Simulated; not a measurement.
The system is GdNi.

```
CELL_PARAMETERS angstrom
1.88900 -5.18250 0.00000
1.88900 5.18250 0.00000
0.00000 0.00000 4.22100
ATOMIC_POSITIONS crystal
Gd 0.14000 0.86000 0.75000
Gd 0.86000 0.14000 0.25000
Ni 0.42800 0.57200 0.75000
Ni 0.57200 0.42800 0.25000
```

```yaml
Program: an electronic-structure code
Task: relaxation of cell and atoms
Functional: PBEsol
Dispersion: D4
Potentials_or_basis: built-in PAW
Cutoff: "420 eV (not typed: the program's choice for these potentials)"
k_mesh: 8 × 8 × 6
Occupations: fermi-dirac, width 0.05 eV
Spin: collinear spin, ferromagnetic start
Starting_moments: "[7.0, 7.0, 1.0, 1.0] μB"
```

At the start: volume 20.66 Å³/atom.

Question: How do energy, volume and symmetry change on relaxing?

Answer: It ends after 7 steps and the volume is 19.08 Å³/atom (-7.7 %); space group Cmcm (No. 63, to 0.05 Å); moment 14.39 μB per cell.

The path:
| step | energy change (eV) | largest force (eV/Å) | volume (Å³) |
| --- | --- | --- | --- |
| 1 | 0.0000 | 0.2314 | 82.65 |
| 2 | -0.0640 | 0.2195 | 72.42 |
| 3 | -0.1240 | 0.0804 | 76.74 |
| 4 | -0.1254 | 0.0249 | 76.36 |
| 5 | -0.1257 | 0.0188 | 76.33 |
| 6 | -0.1259 | 0.0027 | 76.32 |
| 7 | -0.1244 | 0.0025 | 76.32 |

Final structure:
```
Gd Ni
1.0
     1.83134   -5.01586    0.00000
     1.83134    5.01586    0.00000
     0.00000    0.00000    4.15401
Gd Ni
2 2
Direct
  0.13942 0.86058 0.75000
  0.86058 0.13942 0.25000
  0.42676 0.57324 0.75000
  0.57324 0.42676 0.25000
```

Caveat: the plane-wave basis is chosen anew once the cell has moved, so the energies of steps on either side of that aren't comparable; without U or exact exchange the f levels are misplaced, which can shift volumes; pairwise dispersion overbinds metals, which lowers pressure and volume; the PAW data sets come from PBE, with cores solved anew for the run's functional, which leaves a small shift of forces and pressure.

The PBEsol+D4 cell relaxation behind this (4 atoms in its input) took 67 s (wall time) on 2 threads of AMD EPYC 9R45 (Zen 5), with a peak memory of 0.87 GiB. Launch command: `dft run input.yaml --threads 2 --pin off --max-ram 5632MiB --backend cpu --events-out ev --progress --plain --runs-dir out`. The host was shared, and the program was a development build.
